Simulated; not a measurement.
Input and command of a plane-wave DFT calculation:

```yaml
crystal:
  lattice:
    - [4.604518459, 0.0, 0.0]
    - [-2.3022592295, 3.9876299577, 0.0]
    - [13.8135553771, -7.9752599154, 22.6502177008]
  atoms:
    - { symbol: Te, position: [0.955850314, 0.044149686, 0.022074843] }
    - { symbol: Hg, position: [0.2061916508, -0.2061916508, 0.0635708413] }
    - { symbol: Te, position: [0.9572156611, 0.0427843389, 0.1880588361] }
    - { symbol: Hg, position: [0.2075569979, -0.2075569979, 0.2295548344] }
    - { symbol: Te, position: [0.9585810082, 0.0414189918, 0.3540428292] }
    - { symbol: Hg, position: [0.208922345, -0.208922345, 0.3955388275] }
    - { symbol: Sn, position: [0.9594150406, 0.0405849594, 0.5202924797] }
    - { symbol: Sn, position: [0.2080883126, -0.2080883126, 0.5626225104] }
    - { symbol: Sn, position: [0.9580496935, 0.0419503065, 0.6876418199] }
    - { symbol: Sn, position: [0.2067229655, -0.2067229655, 0.7299718506] }
    - { symbol: Sn, position: [0.9566843463, 0.0433156536, 0.8549911602] }
    - { symbol: Sn, position: [0.2053576184, -0.2053576184, 0.8973211908] }
basis:
  ecutwfc: 420
kpoints:
  mp_grid: { grid: [9, 9, 2] }
hamiltonian:
  xc: pbesol
scf:
  occupations: { method: gaussian, width: 0.1 }
output:
  forces: true
  stress: true
  eigenvalues: true
  populations: true
  write_density: true
  write_potential: true
  elf: true
  volumetric_format: npy
relax:
  adjacent_minimum: "off"
  f_tol: 0.02
  max_steps: 70
  cell: { fix: [a, b, gamma], stress_tol: 0.15 }
```

```bash
dft run input.yaml --threads 2 --pin off --max-ram 5120MiB --backend cpu --events-out ev --progress --plain --runs-dir out
```

Processor: Intel(R) Xeon(R) 6975P-C (Granite Rapids), 2 threads, on a host shared with other jobs.

**Question.** Estimate time, memory and problem size.

**Answer.** About 7.7 min on 2 threads of Intel(R) Xeon(R) 6975P-C (Granite Rapids), on a shared host, peak memory 2 GiB. It solves 116 bands at 50 k points (the mesh reduced by symmetry) with about 8181 plane waves (on the last cell), in 32 SCF iterations over 5 ionic steps.
